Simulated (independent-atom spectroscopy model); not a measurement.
# Electron backscattering and penetration of NbIr₃

Material: NbIr₃, density 18.887 g/cm³ (from a cell in the Crystallography Open Database). Simulated by single-scattering Monte Carlo in a thick homogeneous target (6000 tracks per energy, so values carry statistical noise): Dirac partial-wave elastic cross sections of free atoms and continuous slowing down by the Joy-Luo formula, without straggling or secondary electrons. Tracks are followed down to 3 % of the beam energy or 100 eV, whichever is larger.

Beam tilt 0° from the normal.

```tsv
beam (keV)	backscatter coefficient	mean exit energy / beam energy	depth holding 99 % of tracks (nm)	median deposition depth (nm)	radius holding 90 % of exits (nm)
3	0.43	0.73	35	9.7	15
5	0.45	0.74	68	19	32
15	0.46	0.76	340	95	170
```

Run: 0.75 s of CPU time on 1 thread of Intel(R) Xeon(R) Processor @ 2.60GHz (shared host), peak memory 0.87 GiB.
